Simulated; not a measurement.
AlHO₂ — coordination and ¹⁷O quadrupole coupling

Cell: a Materials Project structure (computed, not necessarily an observed phase).

Space group Pnma (No. 62); a = 8.4003, b = 2.8444, c = 4.8698 Å.

| site | Wyckoff | site symmetry | x | y | z |
| --- | --- | --- | --- | --- | --- |
| Al | 4c | .m. | 0.6473 | 0.2500 | 0.3885 |
| H | 4c | .m. | 0.9240 | 0.7500 | 0.3663 |
| O9 | 4c | .m. | 0.0011 | 0.7500 | 0.2095 |
| O13 | 4c | .m. | 0.2603 | 0.7500 | 0.9572 |

One atom of each set is listed.

All values are calculated (DFT, r2SCAN, plane waves and PAW (field gradients read without the response of the frozen cores, which leaves them typically 4 to 6 % off), scalar-relativistic, 500 eV cutoff, Γ-centred 3×7×4 k-points, Fermi–Dirac smearing 0.02 eV), not measured.

Q(¹⁷O) = -25.58 mb.

**Question.** Rank these O sites by |C_Q|, smallest first.
A. O9: 1 H at 1.00 Å, 3 Al at 1.94–2.00 Å
B. O13: 3 Al at 1.85–1.87 Å; also 3 H at 1.62–2.63 Å

**Answer.** B (2.03 MHz, η = 0.53), A (5.52 MHz, η = 0.05).

At O13 V_zz stands upright on the plane through its three neighbours (within 1°). At O9 V_zz points along its shortest bond, to H (within 2°). Like point charges on the first shell alone (each adding as 1/d³) would give the same order.

Time and hardware: the run behind this (16 atoms in its input) needed 7.4 s (wall time) on one thread of AMD EPYC 9R45 (Zen 5), with a peak memory of 0.68 GiB. Launch command: `dft run input.yaml --threads 1 --pin off --max-ram 3072MiB --backend cpu --events-out ev --progress --plain --runs-dir out`. The host was shared, and the program was a development build.
